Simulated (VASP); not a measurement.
Runs of VASP 6.6.1 on InAs. It takes space group F-43m (No. 216, cubic). Conventional cell: a = 6.036 Å, b = 6.036 Å, c = 6.036 Å, α = 90.00°, β = 90.00°, γ = 90.00°. In (site symmetry -43m) is surrounded by 4 As at 2.61 Å. As (site symmetry -43m) is surrounded by 4 In at 2.61 Å. 

```tsv
level	cell	k mesh	smearing	exchange at q = 0	grid for exact exchange (PRECFOCK)	mesh quality	gap on the mesh (eV)	pressure (GPa)
PBE0	F-43m, 27.49 Å³/atom	4 × 4 × 4	fermi-dirac 0.05 eV	truncated	Normal	coarse	1.27	1.9
PBE	P1, 27.49 Å³/atom	6 × 6 × 6	methfessel-paxton 0.1 eV	-	-	not flagged	(b)	(a)
PBE	F-43m, 27.49 Å³/atom	9 × 9 × 9	gaussian 0.1 eV	-	-	not flagged	none	(c)
r2SCAN	F-43m, 27.49 Å³/atom	8 × 8 × 8	fermi-dirac 0.05 eV	-	-	not flagged	0.28	2.3
```

Alike in all rows: task single point; potentials or basis VASP PAW PBE potentials, release 64 (In_d, As); no spin polarisation; cutoff (eV) 520.

Q: Estimate the missing entries.

A: (a) 4.4; (b) 0.01; (c) 4.3.

Caveats: some runs use coarse meshes; spin-orbit coupling is left out, which moves the levels of the heavy elements (some runs); the PAW data sets were made with another functional, which shifts forces and pressure a little (some runs); this crystal is a semiconductor, whose small gap the functional closes, so the metal is an error of the method (some runs).

A k mesh can miss the band edges, and the runs leave out spin-orbit coupling on As, In.

A gap of «none» marks a metal or a gap under the smearing width.

Not every run made on this cell is shown here.

Wall-clock times with 2 atoms in the input: PBE single point (2 runs), 20 to 58 s each on one MPI rank of Intel Xeon Platinum 8488C (Sapphire Rapids); r2SCAN single point, 63 s on one MPI rank of Intel Xeon Platinum 8488C (Sapphire Rapids); PBE0 single point, 5.9 min on one MPI rank of Intel Xeon Platinum 8375C (Ice Lake). Launch command: `mpirun -np 1 vasp_std > vasp.out`. Each time covers all that its run computed. The hosts were shared with other jobs.
